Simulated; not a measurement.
Which way does InAs + GaP ⇌ InP + GaAs run?

Plane-wave DFT with scalar-relativistic PAW potentials, cutoff 420 eV, Γ-centred meshes chosen by cell and gap, Gaussian smearing with energies taken to zero width. Every cell was relaxed (cell and atoms) in a run of its own, within the symmetry of its start. Functional: PBEsol.

Total energies hold large constants for each element; a whole number of eV per atom of each element is taken off below, which cancels in a balanced reaction.

| compound | lowest structure computed | structures tried | V (Å³/atom) | gap on mesh (eV) | E (eV per formula unit, common shift removed) |
| --- | --- | --- | --- | --- | --- |
| InAs | F-43m | 3 | 28.19 | 0.00 | -0.8285 |
| GaP | F-43m | 3 | 20.10 | 1.47 | -1.0570 |
| InP | F-43m | 3 | 25.39 | 0.57 | -0.8670 |
| GaAs | F-43m | 2 | 22.64 | 0.43 | -0.8589 |

Question: Work out the reaction energy at 0 K.

Answer: ΔE = E(InP) + E(GaAs) − E(InAs) − E(GaP) = 0.160 eV, or 15 kJ per mole of reaction (40 meV/atom). The left side is lower: In takes As and Ga takes P. All four are computed as solids; where they are solids at ordinary conditions entropy changes little. A lower structure that wasn't tried would shift the value, and mixed crystals may lie lower than either side.

Cost: 4 timed runs behind this (PBEsol cell relaxation; inputs of 2 atoms) took 4.8 to 48 s of wall time each, on 1 to 4 threads of various Arm Neoverse and Intel Xeon processors. Launch command of the longest: `dft run input.yaml --threads 1 --pin off --max-ram 2560MiB --backend cpu --events-out ev --progress --plain --runs-dir out`. The hosts were shared, so the times are rough. The program was a development build.
